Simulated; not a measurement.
# SnSeS: the effect of functional

Crystal: SnSeS.

```
CELL_PARAMETERS angstrom
3.83395 0.00000 0.00000
-1.91698 3.32030 0.00000
0.00000 0.00000 6.48884
ATOMIC_POSITIONS crystal
Sn 0.33333 0.66667 0.00765
Se 0.00000 0.00000 0.75771
S 0.66667 0.33333 0.23464
```

The cell comes from a database or a generator and needn't be the stable form of this composition.

The cell isn't the ideal one: volume scaled by 1.06.

Alike in all runs:

- Program: an electronic-structure code
- Task: single point
- Potentials or basis: all-electron LAPW, scalar-relativistic
- Basis error allowed: 0.002 eV/atom
- k mesh: 8 × 8 × 4
- Occupations: fermi-dirac, width 0.05 eV
- Spin: no spin polarisation

```csv
functional,cutoff,gap on the mesh (eV),pressure (GPa),largest force (eV/Å)
LDA,225 eV (chosen from the basis error),?,?,?
r2SCAN,224 eV (chosen from the basis error),1.17,-3.6,0.54
PBEsol,224 eV (chosen from the basis error),0.83,-4.0,0.47
```

Question: What does the run with functional LDA give?

Answer: gap on the mesh 0.75 eV; pressure -5.4 GPa; largest force 0.58 eV/Å.

Caveats: spin-orbit coupling is left out, which moves the levels of the heavy elements; this functional lacks dispersion, which binds the layers, so the pressure and a relaxed spacing across them are unreliable (some runs).

A k mesh can miss the band edges.

Wall-clock times with 3 atoms in the input: LDA single point, 17 s; PBEsol single point, 17 s; r2SCAN single point, 20 s. They ran on 2 threads of Arm Neoverse V2. Launch command: `dft run input.yaml --threads 2 --pin off --max-ram 6144MiB --backend cpu --events-out ev --progress --plain --runs-dir out`. This isn't a like-for-like benchmark. The hosts were shared, and the program was a development build.
